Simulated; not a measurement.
Input of a run:

File input.yaml:

```yaml
crystal:
  lattice:
    - [2.34185, -1.7113, 0.0]
    - [-1.49182, -1.7113, -5.05787]
    - [2.34185, 5.1339, 0.0]
  atoms:
    - { symbol: Cu, position: [0.32132716, 0.95657656, 0.29054178] }
    - { symbol: Cu, position: [0.67867284, 0.04342344, 0.70945822] }
    - { symbol: Cu, position: [0.3225567, 0.52186451, 0.68364633] }
    - { symbol: Cu, position: [0.6774433, 0.47813549, 0.31635367] }
    - { symbol: O, position: [0.41767164, 0.70732048, 0.00989985] }
    - { symbol: O, position: [0.41392836, 0.79267952, 0.65850015] }
    - { symbol: O, position: [0.22493959, 0.34816805, 0.07342398] }
    - { symbol: O, position: [0.94346041, 0.15183195, 0.25817602] }
hamiltonian:
  xc: rpbe
  pseudopotentials: { kind: paw }
  dispersion: d3bj
kpoints:
  mp_grid: { grid: [9, 5, 5] }
scf:
  occupations: { method: fermi_dirac, width: 0.05 }
output:
  forces: true
  stress: true
  eigenvalues: true
relax:
  f_tol: 0.01
  max_steps: 40
  cell: { stress_tol: 0.05 }
```

Potentials or basis: built-in PAW.

Run with:

```sh
$ dft run input.yaml --threads 4 --pin off --max-ram 11264MiB --backend cpu --events-out ev --progress --plain --runs-dir out
```

(1) Estimate the space group after relaxing (to 0.05 Å).

(2) Predict the relaxed volume.

(3) Predict the band gap on the k mesh.

Answers

(1) C2/c (No. 15).

(2) 8.83 Å³/atom.

(3) none (metal or under the smearing width).

Caveat: the pressure holds a Pulay correction of +0.7 GPa for the finite cutoff; the volume moved by -13 % from the deposited cell, more than functionals usually miss; the run has no spin polarisation; semilocal functionals often make such compounds metallic where correlation or magnetic order opens a gap, which also shifts bond lengths; pairwise dispersion overbinds metals, which lowers pressure and volume; the PAW data sets come from PBE, with cores solved anew for the run's functional, which leaves a small shift of forces and pressure.

Cost: the RPBE+D3(BJ) cell relaxation behind this (8 atoms in its input) took 5.1 min on 4 threads of Arm Neoverse V2, with a peak memory of 0.7 GiB. The host was shared with other jobs. The program was a development build.
